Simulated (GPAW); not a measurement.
The system is HfC.

```xyz
2
Lattice="0.0000 2.3250 2.3250 2.3250 0.0000 2.3250 2.3250 2.3250 0.0000" Properties=species:S:1:pos:R:3 pbc="T T T"
Hf    2.3250    2.3250    2.3250
C     0.0000    0.0000    0.0000
```

* Program: GPAW 26.7.0
* Task: relaxation of cell and atoms
* Functional: BLYP
* Dispersion: D3(BJ)
* Potentials or basis: PAW data sets generated in the run's folder for this functional
* Cutoff: 800 eV
* Basis: pw
* k mesh: 10 × 10 × 10
* Occupations: fermi-dirac, width 0.05 eV
* Spin: no spin polarisation

At the start: pressure -4.0 GPa; volume 12.57 Å³/atom.

**Question.** Where does the relaxation end?

**Answer.** Over 3 steps the energy falls by 2.3 meV/atom and the volume is 12.36 Å³/atom (-1.7 %); space group Fm-3m (No. 225, to 0.05 Å).

Step by step:
| step | energy change (eV) | largest force (eV/Å) | pressure (GPa) | volume (Å³) |
| --- | --- | --- | --- | --- |
| 1 | 0.0000 | 0.0000 | -3.96 | 25.14 |
| 2 | -0.0031 | 0.0000 | -2.41 | 24.97 |
| 3 | -0.0047 | 0.0000 | 0.04 | 24.72 |

Final structure:
```yaml
crystal:
  lattice:
    - [0.00000, 2.31202, 2.31202]
    - [2.31202, 0.00000, 2.31202]
    - [2.31202, 2.31202, 0.00000]
  atoms:
    - { symbol: Hf, position: [0.50000, 0.50000, 0.50000] }
    - { symbol: C, position: [0.00000, 0.00000, 0.00000] }
```

Caveat: the real-space grid changes only in steps as the cell moves; pairwise dispersion overbinds metals, which lowers pressure and volume.

Timing: the BLYP+D3(BJ) cell relaxation behind this (2 atoms in its input) took 66 s on one thread of Arm Neoverse V1. The host was shared with other jobs, which can slow a run.
